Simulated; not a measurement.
Defects and dopants in GaAs

Calculated with a plane-wave PAW code (scalar-relativistic, PAW set soft_2), not measured. The host crystal, relaxed (Kohn–Sham gap 0.43 eV):

```cif
data_structure
_symmetry_space_group_name_H-M 'F-43m'
_symmetry_Int_Tables_number 216
_cell_length_a 5.6579
_cell_length_b 5.6579
_cell_length_c 5.6579
_cell_angle_alpha 90.000
_cell_angle_beta 90.000
_cell_angle_gamma 90.000
_cell_volume 181.12
loop_
_atom_site_label
_atom_site_type_symbol
_atom_site_symmetry_multiplicity
_atom_site_Wyckoff_symbol
_atom_site_fract_x
_atom_site_fract_y
_atom_site_fract_z
_atom_site_occupancy
Ga1 Ga 4 a 0.00000 0.00000 0.00000 1
As1 As 4 d 0.25000 0.25000 0.75000 1
```

Atoms are relaxed in small periodic supercells at the host's cell. Formation energies are those of the neutral defect, with atoms from and to the elements' standard states and no corrections; they are left out where an element with a U changes, an open 4f shell is known to end too high at times, atoms moved far or the cell holds a carrier in a band. Distances are those to the atoms of the nearest element, out to 1.25 times the shortest (mean and range); atoms of other elements can lie among them. They are left out where the atom moved off its site or the cell is too small to hold the shell. Moments under 0.05 μB aren't shown.

| defect | method | host atoms | formation energy (eV) | moment on the added atom (μB) | nearest element, host → defect (Å) | notes |
| --- | --- | --- | --- | --- | --- | --- |
| Lu on a Ga site | PBEsol | 32 | -0.18 | – | 4 As: 2.45 → 2.65 | a |
| Hf on a Ga site | PBEsol | 32 | – | ? | ? | a c |
| Hg on a Ga site | PBEsol | 32 | – | – | 4 As: 2.45 → 2.58 | a c |
| Pb on a Ga site | PBEsol | 32 | – | – | 4 As: 2.45 → 2.71 | a c |
| Bi on a Ga site | PBEsol | 32 | – | – | 4 As: 2.45 → 2.78 | a c |
| Ga vacancy | PBEsol | 32 | – | – | 4 As: 2.45 → 2.25 | b c |
| As vacancy | PBEsol | 32 | – | – | 4 Ga: 2.45 → 2.20 (2.14 to 2.25) | b c |

Notes: a, atoms kept the symmetry of the start, so a distorted state could lie lower; b, one start alone; c, the neutral cell holds a carrier in a band of the host.

Problem. What does the calculation give for the withheld row?

Solution. moment on the added atom (μB): 0.26; nearest element, host → defect (Å): 4 As: 2.45 → 2.56.

Caveats: small cells.

Cost: 33 of the runs behind this took 1.1 s to 9.6 min of wall time each (median 13 s), on 8 threads of various Arm Neoverse processors. For example: PBEsol cell relaxation (5 runs, 2 atoms), 2.1 to 4.2 s each; PBEsol phonon run (4 runs), 6.6 to 13 s each; PBEsol single point (5 runs, 32 atoms), 8.2 to 20 s each; PBEsol relaxation (14 runs, 31 to 32 atoms), 36 s to 9.6 min each. Launch command: `dft run input.yaml --threads 8 --pin off --max-ram 16384MiB --backend cpu --events-out ev --progress --plain --runs-dir out`. The times give a sense of scale, and aren't a controlled comparison. The machines were shared, and the program was a development build.
